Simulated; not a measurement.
EuGe3Rh:

```xyz
5
Lattice="-2.2049 2.2049 5.0350 2.2049 -2.2049 5.0350 2.2049 2.2049 -5.0350" Properties=species:S:1:pos:R:3 pbc="T T T"
Eu    0.0000    0.0000    0.0197
Rh    0.0000    0.0000    3.5121
Ge    0.0000    0.0000    5.9065
Ge    0.0000    2.2049    2.4598
Ge    2.2049    0.0000    2.4598
```

The cell is a database's computed one.

| Item | Value |
| --- | --- |
| Program | unnamed code |
| Task | relaxation of cell and atoms |
| Functional | revPBE |
| Dispersion | D3(BJ) |
| Potentials or basis | built-in PAW |
| Cutoff | 420 eV (not typed: the program's choice for these potentials) |
| k mesh | 9 × 9 × 9 |
| Occupations | fermi-dirac, width 0.05 eV |
| Spin | collinear spin, ferromagnetic start |
| Starting moments | [7.0, 0.6, 0.0, 0.0, 0.0] μB |

At the start: volume 19.58 Å³/atom.

Q: Where does the relaxation end?

A: It ends after 5 steps and the volume is 18.95 Å³/atom (-3.2 %); space group I4mm (No. 107, to 0.05 Å); moment 6.71 μB per cell.

Step by step:
```
step  energy change (eV)  largest force (eV/Å)  volume (Å³)
   1              0.0000                0.0946        97.91
   2             -0.0311                0.0587        94.05
   3             -0.0326                0.0090        94.80
   4             -0.0327                0.0023        94.76
   5             -0.0313                0.0022        94.76
```

Final structure:
```
Eu Rh Ge
1.0
    -2.17398    2.17398    5.01240
     2.17398   -2.17398    5.01240
     2.17398    2.17398   -5.01240
Eu Rh Ge
1 1 3
Direct
  0.00174 0.00174 0.00000
  0.35050 0.35050 0.00000
  0.58715 0.58715 0.00000
  0.74320 0.24320 0.50000
  0.24320 0.74320 0.50000
```

Caveat: the plane-wave basis is chosen anew once the cell has moved, so the energies of steps on either side of that aren't comparable; without U or exact exchange the f levels are misplaced, which can close gaps and shift moments and volumes; the PAW data sets come from PBE, with cores solved anew for the run's functional, which leaves a small shift of forces and pressure.

Run time: the revPBE+D3(BJ) cell relaxation behind this (5 atoms in its input) needed 83 s (wall time) on 2 threads of AMD EPYC 9R45 (Zen 5), with a peak memory of 0.85 GiB. Command: `dft run input.yaml --threads 2 --pin off --max-ram 5632MiB --backend cpu --events-out ev --progress --plain --runs-dir out`. The host was shared with other jobs. The program was a development build.
